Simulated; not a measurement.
# Si: the effect of functional

Si:

```
Si
1.0
    -1.64832    1.64832    1.33770
     1.64832   -1.64832    1.33770
     1.64832    1.64832   -1.33770
Si
1
Direct
  0.00000 0.00000 0.00000
```

This isn't the form of Si at room conditions, which is diamond.

The cell isn't the ideal one: volume scaled by 1.04.

Alike in all runs:

- Program: an electronic-structure code
- Task: single point
- Potentials or basis: built-in PAW
- k mesh: 13 × 13 × 13
- Occupations: fermi-dirac, width 0.05 eV
- Spin: no spin polarisation

```csv
functional,cutoff,pressure (GPa)
LDA,420 eV (not typed: the program's choice for these potentials),-3.6
PBEsol,420 eV (not typed: the program's choice for these potentials),?
r2SCAN,500 eV (not typed: the program's choice for these potentials),-3.4
```

Task: What does the run with functional PBEsol give?

Result: Pressure -2.7 GPa.

Caveats: the PAW data sets come from PBE, with cores solved anew for the run's functional, which leaves a small shift of forces and pressure.

Runs at the PBE level aren't shown here.

Wall times: LDA single point, 5 s; PBEsol single point, 5.7 s; r2SCAN single point, 9.6 s. They ran on 2 threads of Intel Xeon at 2.5 GHz (Skylake/Cascade Lake). The times give a sense of scale, and aren't a controlled comparison. The hosts were shared, so the times are rough. The program was a development build.
